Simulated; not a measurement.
Crystal: LaTe.

```
La Te
1.0
     0.00000    3.21800    3.21800
     3.21800    0.00000    3.21800
     3.21800    3.21800    0.00000
La Te
1 1
Direct
  0.00000 0.00000 0.00000
  0.50000 0.50000 0.50000
```

- Program: an electronic-structure code
- Task: relaxation of cell and atoms
- Functional: PBEsol
- Potentials or basis: all-electron LAPW, scalar-relativistic
- Basis error allowed: 0.001 eV/atom
- k mesh: 7 × 7 × 7
- Occupations: fermi-dirac, width 0.05 eV
- Spin: no spin polarisation

At the start: volume 33.32 Å³/atom.

Task: How do energy, volume and symmetry change on relaxing?

Result: Over 4 steps the energy falls by 2.5 meV/atom and the volume is 32.67 Å³/atom (-1.9 %); space group Fm-3m (No. 225, to 0.05 Å).

Step by step:
| step | energy change (eV) | largest force (eV/Å) | volume (Å³) |
| --- | --- | --- | --- |
| 1 | 0.0000 | 0.0000 | 66.65 |
| 2 | -0.0020 | 0.0000 | 64.32 |
| 3 | -0.0050 | 0.0000 | 65.35 |
| 4 | -0.0050 | 0.0000 | 65.35 |

Final structure:
```yaml
crystal:
  lattice:
    - [0.00000, 3.19696, 3.19696]
    - [3.19696, 0.00000, 3.19696]
    - [3.19696, 3.19696, 0.00000]
  atoms:
    - { symbol: La, position: [0.00000, 0.00000, 0.00000] }
    - { symbol: Te, position: [0.50000, 0.50000, 0.50000] }
```

Cost: the PBEsol cell relaxation behind this (2 atoms in its input) took 12 s of wall time on 2 threads of Arm Neoverse V1, with a peak memory of 0.3 GiB. Launch command: `dft run input.yaml --threads 2 --pin off --max-ram 6144MiB --backend cpu --events-out ev --progress --plain --runs-dir out`. The host was shared with other jobs. The program was a development build.
